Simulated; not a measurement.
The system is SrNbO3.

```xyz
5
Lattice="4.0697 0.0000 0.0000 0.0000 4.0697 0.0000 0.0000 0.0000 4.0697" Properties=species:S:1:pos:R:3 pbc="T T T"
Nb    0.0000    0.0000    0.0000
Sr    2.0348    2.0348    2.0348
O     2.0348    0.0000    0.0000
O     0.0000    0.0000    2.0348
O     0.0000    2.0348    0.0000
```

The cell comes from a database or a generator and needn't be the stable form of this composition.

Base run:

* Program: an electronic-structure code
* Functional: PBEsol
* Potentials or basis: built-in PAW
* Cutoff: 420 eV (not typed: the program's choice for these potentials)
* k mesh: 7 × 7 × 7
* Occupations: fermi-dirac, width 0.05 eV
* Spin: no spin polarisation

Its results: band gap on the k mesh none (metal or under the smearing width); pressure -6.8 GPa.

**Question.** The run is repeated on the same cell with these changes: hubbard terms from none to Nb d U = 8 eV; hubbard projectors from none to ortho-atomic (the default). What comes out?

**Answer.** Band gap on the k mesh none (metal or under the smearing width); pressure -4.4 GPa.

Caveats: an odd number of electrons without spin polarisation forces a metal; a magnetic or distorted state may lie lower; the PAW data sets come from PBE, with cores solved anew for the run's functional, which leaves a small shift of forces and pressure; U without spin polarisation on a metal has little footing (some runs).

Time and hardware: of two timed runs behind this (inputs of 5 atoms), the shorter needed 7.7 s of wall time and the longer 12 s, on 2 threads of Intel Xeon at 2.5 GHz (Skylake/Cascade Lake). Launch command: `dft run input.yaml --threads 2 --pin off --max-ram 5632MiB --backend cpu --events-out ev --progress --plain --runs-dir out`. The hosts were shared, so the times are rough. The program was a development build.
